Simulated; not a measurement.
# BN (F-43m): settings compared, part 2 of 2

## 5. Born charges and dielectric tensor, PBEsol

The input, input.yaml:

```yaml
crystal:
  lattice:
    - [0.0, 1.813001, 1.813001]
    - [1.813001, 0.0, 1.813001]
    - [1.813001, 1.813001, 0.0]
  atoms:
    - { symbol: "N", position: [0.25, 0.25, 0.25] }
    - { symbol: B, position: [0.0, 0.0, 0.0] }
kpoints:
  mp_grid: { grid: [13, 13, 13] }
scf:
  occupations: { method: fixed }
hamiltonian:
  xc: pbesol
  pseudopotentials: { kind: all_electron, datasets: crystal }
output: {}
dielectric: {}
```

Potentials or basis: all-electron PAW datasets made for the crystal.

Launch:

```bash
> dft run input.yaml --threads 1 --pin off --max-ram 3072MiB --backend cpu --events-out ev --progress --plain --runs-dir out
```

Output:

```text
Warning: RAYON_NUM_THREADS=1 ignored (pool sized by the plan → 1); use --threads N
hamiltonian.pseudopotentials.datasets: crystal makes datasets for this crystal and solves the spheres of its atoms anew in each pass: cutoff 580.0 eV, the density's 2320.0 eV; for an error of 0.50 meV an atom under PBE, 1.0 meV for the cell; an energy difference from a run of another recipe may be off by several times the error for the cell, under r2SCAN by more, where some 0.1 meV an atom stays at smaller errors; in a run that uses the all-electron wave functions in the spheres, carries its plane waves along with the cell (elastic.basis: deformed) or is on a recipe of such a run or, without exact exchange, of a hybrid, they include no finite-basis correction of the energy (for plane waves above the cutoff): energies differ from those of runs with it by up to 1.1 meV an atom at a dataset_error of 0.2 meV (4 under r2SCAN), and by more at a larger error or with an open f shell (one dataset_recipe, of a run without it, keeps both alike, but for a hybrid, which always has it); B in spheres of 0.709 Å, 3 of its electrons in bands, 2 on its site; N in spheres of 0.857 Å, 5 of its electrons in bands; only band paths and densities of states list, in semicore columns, the levels of the semicore shells that are solved separately: 1s of B
Engine: dft, aarch64-unknown-linux-gnu
Pseudopotentials: kind: all_electron
Pseudopotential: N, paw, valence charge 5, recommended cutoff 580 eV (normal), crystal/all_electron/pbesol/scalar/gaussian/N, Koelling and Harmon's equation, gaussian nucleus
Pseudopotential: B, paw, valence charge 5, recommended cutoff 580 eV (normal), crystal/all_electron/pbesol/scalar/gaussian/B, Koelling and Harmon's equation, gaussian nucleus
Functional definition: PBEsol
  exchange = pbesol_x
  correlation = pbesol_c
davidson cushion auto → on  (no smearing: the cushion is to keep the highest requested band from converging to the state above it; pin scf.eigensolver.cushion to override)
Crystal: 2 atoms, lattice volume = 11.919 Å³
Basis set: ecut = 580 eV, 339 PW (Γ), exchange–correlation on 48×48×48 points (8 copies of the dense FFT grid, shifted against one another)
Bands: 8, of which v1, the nominal top of the filled ones, is band 4 counted from 1 (3 counted from 0)
Symmetry: 24 space group operations
k-points: 343 of 2197 (irreducible under 4 space group operations, time reversal used)
Non-local potential: N, projectors of the file, l = 0: 1, l = 1: 1
Non-local potential: B, projectors of the file, l = 0: 1, l = 1: 1
PAW form: soft (Blöchl's): semilocal exchange-correlation on the pseudo side does not see the compensation charge
PAW one-centre angular grid: N, 110 points (default); XC on its mesh's 1905 points in the sphere
PAW one-centre angular grid: B, 110 points (default); XC on its mesh's 1863 points in the sphere
Initial density: superposition of atomic densities (neutral atoms: chi_scale 0, normalization atom)
Initial wavefunctions: pseudopotential atomic-orbital guess
Functional: x = pbesol(κ = 0.804, μ = 0.12345679012345678), c = pbesol(β = 0.046)
iter 1 solved again at ethr=3.41e-2 eV; its pass at ethr=1.00e-1 eV (dr2=2.72e0 eV) is discarded
SCF iter   1: F=—  HF=-2160.969755 eV  |F-HF|=—  |Δ(HF+E_count)|=         —  Δρ=1.68e-1  dr2=2.72e0  ethr=3.41e-2  ⟨swp⟩=2.0  Hψ=18260  notcnv=0
preconditioner: auto → none  [insulator: Δε(μ)=5.837 eV  Ē_g=20.422 eV  n_scr=0 (ndim 8)  ℏωp=30.4 eV  f_vac=0.000  ε∞_Penn≈3.2]
SCF iter   2: F=—  HF=-2160.298794 eV  |F-HF|=—  |Δ(HF+E_count)|=   6.71e-1  Δρ=6.56e-2  dr2=2.88e-1  ethr=3.40e-2  ⟨swp⟩=2.0  Hψ=6868  notcnv=0
SCF iter   3: F=—  HF=-2160.255656 eV  |F-HF|=—  |Δ(HF+E_count)|=   4.31e-2  Δρ=2.23e-2  dr2=4.20e-2  ethr=3.60e-3  ⟨swp⟩=2.0  Hψ=6860  notcnv=0
iter 4 solved again at ethr=3.32e-6 eV; its pass at ethr=5.25e-4 eV (dr2=2.66e-4 eV) is discarded
SCF iter   4: F=—  HF=-2160.256253 eV  |F-HF|=—  |Δ(HF+E_count)|=   5.97e-4  Δρ=1.92e-3  dr2=2.62e-4  ethr=3.32e-6  ⟨swp⟩=2.3  Hψ=15548  notcnv=0
SCF iter   5: F=—  HF=-2160.256502 eV  |F-HF|=—  |Δ(HF+E_count)|=   2.48e-4  Δρ=2.63e-4  dr2=1.80e-6  ethr=3.27e-6  ⟨swp⟩=2.7  Hψ=7214  notcnv=0
SCF iter   6: F=—  HF=-2160.256520 eV  |F-HF|=—  |Δ(HF+E_count)|=   1.81e-5  Δρ=1.46e-4  dr2=1.40e-6  ethr=2.25e-8  ⟨swp⟩=3.0  Hψ=10761  notcnv=0
SCF iter   7: F=—  HF=-2160.256519 eV  |F-HF|=—  |Δ(HF+E_count)|=   4.20e-7  Δρ=1.31e-5  dr2=7.96e-9  ethr=1.75e-8  ⟨swp⟩=2.0  Hψ=6860  notcnv=0
SCF iter   8: F=-2160.256519 eV  HF=-2160.256519 eV  |F-HF|=3.27e-11  |Δ(HF+E_count)|=   1.73e-9  Δρ=7.62e-7  dr2=4.27e-11  ethr=9.95e-11  ⟨swp⟩=3.0  Hψ=8869  notcnv=0
SCF 1 converged in 8 iterations: F = -2160.256519 eV  dr2 = 4.27e-11
the response reads at least the filled bands of the reference SCF and the lowest empty band at each k-point, and that SCF's band table does not vouch for those bands. The notice of the band table in this run's record says why
NSCF: frozen V_eff on 6 k-points
DFPT response loops at Γ: preconditioner auto → none (the input reference at scf.mixing.eps_inf says where Resta's filter doesn't serve); β = 0.50; Broyden in place of MSR1
SCF converged after 8 iterations
Free energy (F): -2160.256519 eV
Harris-Foulkes:  -2160.256519 eV  (|F-HF|=3.27e-11)
Internal energy: -2160.256519 eV  (E = F + TS)
E sigma→0 (E₀):  -2160.256519 eV
Past the cutoff: waves up to 1.5 times it would add -0.000078 eV an atom, which no energy here includes
By the cutoff:   a pressure is off by up to 0.017 GPa (6 times that energy over an atom's volume, and 0.004 GPa: a bound that held against runs at twice the plane waves)
Past the cutoffs: a stress includes 0.0073 GPa for waves and charges beyond them
In the spheres:  the bands' charges fall short by 3.8e-7 e at most (sound up to 1e-3), those of shells solved beside the bands by 4.6e-9 e (sound up to 5e-4)
Fermi energy:    11.270930 eV
--- Per-component energies (eV) ---
  E_band       = 27.371056
  E_kinetic    = 179.591262
  E_local      = -273.674834  (includes V_loc(G=0)·N_el)
  E_nonlocal   = -5.287055
  E_hartree    = 107.587274
  E_xc         = -88.400237
  E_vxc        = -115.983263  (∫ρ·V_xc dr)
  E_paw        = -2647.296534  (= ΣΔE_a)
  E_vpaw       = -1074.476982  (= ΣTr[D̂ρ^β])
  E_ewald      = -534.803774
  E_smearing   = -0.000000  (= −TS)
  E_closure    = 1102.027378  (closes the sum)
  Σ components = -2160.256519   (vs F -2160.256519, Δ=0.00e0)
  The terms above E_closure are by the made datasets' own strengths, without shells solved beside the bands.
--- Band table (eV; the first three rows and the last of 343) ---
  k-point 0: bands = ["-8.8743", "11.2709", "11.2709", "11.2709", "19.9934", "19.9934", "19.9934", "21.3930"]
  k-point 1: bands = ["-8.7307", "10.4831", "11.1160", "11.1160", "20.1575", "20.2280", "20.2280", "21.8941"]
  k-point 2: bands = ["-8.3041", "8.6204", "10.7288", "10.7288", "20.4212", "20.7931", "20.7931", "23.0964"]
  k-point 342: bands = ["-4.6796", "3.3477", "5.2603", "8.4721", "20.7777", "22.7140", "25.2176", "26.0576"]
--- Dielectric response (ions clamped): 1 representative field direction + reference, on 343 of 2197 k-points (Σ response iterations 8) ---
  k mesh reduced under 4 symmetry operations, with k and −k counted as one. Each operation leaves every solved perturbation unchanged. A smaller set is not considered because the run solves the response to a homogeneous field
  ε∞ (high-frequency dielectric tensor):
        4.657081     0.000000    -0.000000
       -0.000000     4.657081     0.000000
        0.000000     0.000000     4.657081
  Born effective charges Z* (e; rows j = field, columns β = displacement):
    site 0:
        -1.90965    0.00000   -0.00000
        -0.00000   -1.90965    0.00000
        -0.00000    0.00000   -1.90965
    site 1:
         1.90965   -0.00000    0.00000
         0.00000    1.90965   -0.00000
         0.00000   -0.00000    1.90965
  Z* charge neutrality: 2.576e-5 e pre-enforcement
  k-mesh period / interband length: 33.3 Å / 1.32 Å = 25.21 at k = (0.0000, 0.0000, 0.0000), direct gap 8.722 eV — 14 or more, which is no proof of convergence
```

Run time: 45 s. Hardware: 1 thread of Arm Neoverse V2, shared host; peak memory 1 GiB.

Results:

| Property | Result |
| --- | --- |
| Free energy | -2160.2565 eV |
| Band gap on the k mesh | 4.35 eV, indirect (least direct gap 8.72 eV) |
| Electronic dielectric tensor (diagonal) | 4.66 |
| Born charges (mean of the diagonal) | N -1.91; B +1.91 e |

Electronic dielectric tensor:
```
4.66 0.00 0.00
0.00 4.66 0.00
0.00 0.00 4.66
```

Born effective charge tensors (e):
atom 1, N
```
-1.91  0.00  0.00
 0.00 -1.91  0.00
 0.00  0.00 -1.91
```
atom 2, B
```
1.91 0.00 0.00
0.00 1.91 0.00
0.00 0.00 1.91
```

Caveat: the program warned that the printed levels may be off, so bands, gaps and densities of states are rough; an odd mesh through Γ misses points on the zone boundary, where band edges often lie.

## 6. Overview

| task | level | potentials or basis | cutoff (eV) | smearing | basis error allowed | gap on the mesh (eV) | pressure (GPa) |
| --- | --- | --- | --- | --- | --- | --- | --- |
| band structure | LDA | all-electron LAPW, scalar-relativistic | 448 | fermi-dirac 0.05 eV | 0.001 eV/atom | 4.42 | -14.1 |
| band structure | PBE | all-electron LAPW, scalar-relativistic | 446 | fermi-dirac 0.05 eV | 0.001 eV/atom | 4.53 | -0.4 |
| band structure | r2SCAN | all-electron LAPW, scalar-relativistic | 446 | fermi-dirac 0.05 eV | 0.001 eV/atom | 5.05 | -5.1 |
| Born charges and dielectric tensor | PBEsol | all-electron PAW datasets made for the crystal | 580 | fixed | - | 4.35 | - |

Alike in all rows: no spin polarisation; cell as given; k mesh 13 × 13 × 13.

Caveats: the program warned that the printed levels may be off, so bands, gaps and densities of states are rough (some runs); an odd mesh through Γ misses points on the zone boundary, where band edges often lie (some runs).

Compare energies only between runs with the same functional and basis.

## 7. Comparison with measurements

Step 2. A measured gap of BN is 6.4 eV (indirect; 300 K; a printed reference work, monograph); the calculated 4.34 eV misses it by -2.06 eV. The value is that of LDA, without temperature or zero-point motion. Semilocal functionals fall short of measured gaps as a rule. The cell is a database's relaxed one, not the measured one, which moves gaps too.

Step 3. A measured gap of BN is 6.4 eV (indirect; 300 K; a printed reference work, monograph); the calculated 4.46 eV misses it by -1.94 eV. The value is that of PBE, without temperature or zero-point motion. Semilocal functionals fall short of measured gaps as a rule. The cell is a database's relaxed one, not the measured one, which moves gaps too.

Step 4. A measured gap of BN is 6.4 eV (indirect; 300 K; a printed reference work, monograph); the calculated 4.98 eV misses it by -1.42 eV. The value is that of r2SCAN, without temperature or zero-point motion. The cell is a database's relaxed one, not the measured one, which moves gaps too.

Step 5. The gap isn't set beside the measured one, since this odd mesh misses points on the zone boundary.
